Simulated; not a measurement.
# SiO₂: from supercell energies to defect levels (Si vacancy)

All numbers below come from DFT PBE, scalar-relativistic, plane waves, PAW. Run with 420 eV cutoff, 2×2×2 k-mesh, shifted by half a step, Gaussian smearing of 0.01 eV, collinear spin.

Host crystal, relaxed:

```yaml
crystal:
  lattice:
    - [5.02004, 0.00000, 0.00000]
    - [-2.51002, 4.34748, 0.00000]
    - [0.00000, 0.00000, 5.50947]
  atoms:
    - { symbol: Si, position: [0.52347, 0.52347, 0.00000] }
    - { symbol: Si, position: [0.00000, 0.47653, 0.66667] }
    - { symbol: Si, position: [0.47653, 0.00000, 0.33333] }
    - { symbol: O, position: [0.25576, 0.41446, 0.79457] }
    - { symbol: O, position: [0.58554, 0.84130, 0.12791] }
    - { symbol: O, position: [0.15870, 0.74424, 0.46124] }
    - { symbol: O, position: [0.41446, 0.25576, 0.20543] }
    - { symbol: O, position: [0.74424, 0.15870, 0.53876] }
    - { symbol: O, position: [0.84130, 0.58554, 0.87209] }
```

The Si vacancy was set at (0.523, 0.523, 0.000) of the host cell, in a supercell of 36 sites (481 Å³), relaxed at fixed cell in each charge q. The host's Kohn–Sham gap is 5.68 eV and its static dielectric constant 4.6 (mean). For each charge: the supercell's free energy over the neutral one with q electrons exchanged at the valence band top, F(q) − F(0) + qE_v; the image-charge term; and the term that aligns the potential far from the defect with the host's.

```json
{"q": "0", "F(q) − F(0) + qE_v (eV)": "0.000", "image charge (eV)": "0.000", "alignment (eV)": "0.000"}
{"q": "-1", "F(q) − F(0) + qE_v (eV)": "0.440", "image charge (eV)": "0.557", "alignment (eV)": "0.493"}
{"q": "-2", "F(q) − F(0) + qE_v (eV)": "1.344", "image charge (eV)": "2.228", "alignment (eV)": "0.834"}
{"q": "-3", "F(q) − F(0) + qE_v (eV)": "2.648", "image charge (eV)": "5.014", "alignment (eV)": "0.953"}
```

Q: Add the terms and find the levels between neighbouring charges, ε(q/q′) = [A(q′) − A(q)]/(q − q′), with and without the two corrections.

A: A(q): 0.000 eV for 0, 1.489 eV for -1, 4.406 eV for -2, 8.614 eV for -3.
| level | corrected (eV over E_v) | uncorrected (eV) |
| --- | --- | --- |
| (0/-1) | 1.49 | 0.44 |
| (-1/-2) | 2.92 | 0.90 |
| (-2/-3) | 4.21 | 1.30 |

As a check, a point charge in a simple cubic cell of this volume has q²αe²/(2εL) = 0.562 q² eV (e² = 14.40 eV Å, α = 2.837, L = 7.83 Å); the shape of the real cell and the anisotropy of ε can change it somewhat. The term grows as q², so it pushes donor levels down and acceptor levels up. The program doubts the alignment for q = -2, -3, so levels beside it are uncertain by about that term.

Q: Which of these charges is lowest with the Fermi level at the valence band top, at mid-gap and at the conduction band bottom?

A: The line A(q) + qE_F that lies lowest gives the charge: 0 at E_F = 0.00 eV, -1 at E_F = 2.84 eV, -3 at E_F = 5.68 eV. Charges beyond those computed could lie lower near the band edges.

Q: The neutral defect forms at 15.99 eV with atoms taken from and returned to the elements. What are the formation energies at those three Fermi levels, and what share of sites would hold the defect at 1200 K with E_F at mid-gap, if the host still stood at that temperature?

A: E_f = E_f(0) + A(q) + qE_F = 15.99, 14.64, 7.56 eV. In the dilute limit the share is exp(−E_f/k_BT) = exp(−14.640/0.1034) = 3.3×10⁻⁶², leaving out degeneracy and vibrational entropy. This is the Si-rich limit; a poorer supply of Si lowers E_f, in a binary host by up to its heat of formation per Si atom. The small cell and the narrow Kohn–Sham gap leave errors of tenths of an eV or more, which change the share by orders of magnitude.

Time and hardware: 7 of the runs behind this (inputs of 2 to 36 atoms) took 1.4 s to 7.1 min of wall time each (median 3.4 min), on 1 to 4 threads of Intel Xeon Platinum 8259CL (Skylake/Cascade Lake) or Intel Xeon at 2.5 GHz (Skylake/Cascade Lake), where recorded. Among them: PBE single point (36 atoms), 4.8 s on 4 threads; PBE relaxation (4 runs, 35 atoms), 3.4 to 7.1 min each on 4 threads. Launch command of the longest: `dft run input.yaml --threads 4 --pin off --max-ram 10240MiB --backend cpu --events-out ev --progress --plain --runs-dir out`. This isn't a like-for-like benchmark. Some machines were shared, so the times are rough. The program was a development build.
